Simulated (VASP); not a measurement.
# Band structure: which electronic threshold (eV) is enough?

VASP 6.6.1, band structure. Wanted: band energies at the path's corners within 0.02 eV; gap on the path within 0.01 eV.

How a row was found: one setting at a time is tightened, the rest of the input stays as it is, and the loosest value from which all tighter runs agree with the tightest within half of the tolerance is taken.

| Material | Functional | Band energies at the path's corners: electronic threshold (eV) | Gap on the path: electronic threshold (eV) |
|---|---|---|---|
| CdI₂ (P-3m1) | LDA | 1e-6 | ≤ 0.001 |
| PbTiO₃ (Pm-3m) | PBE | 1e-5 | 0.0001 |
| ZnO (P6_3mc) | TB-mBJ | 0.0001 | 0.0001 |
| BN (Fmm2) | AM05 | 0.0001 | ≤ 0.001 |
| SiC (F-43m) | TB-mBJ | 0.0001 | 0.0001 |
| Te (P3_121) | TB-mBJ | 0.0001 | 0.0001 |
| YN (Fm-3m) | LDA | 0.0001 | ≤ 0.001 |
| CaSe (Fm-3m) | PBEsol | 0.0001 | ≤ 0.001 |

A ≤ means that even the loosest run tried was enough; a > means that the value before the tightest run was still off, so the need isn't settled.

Cost: 8 timed runs behind this (inputs of 2 to 5 atoms) took 12 min to 1.7 h of wall time each (median 29 min), on one MPI rank of various AMD EPYC and Intel Xeon processors. The hosts were shared with other jobs, which can slow a run.
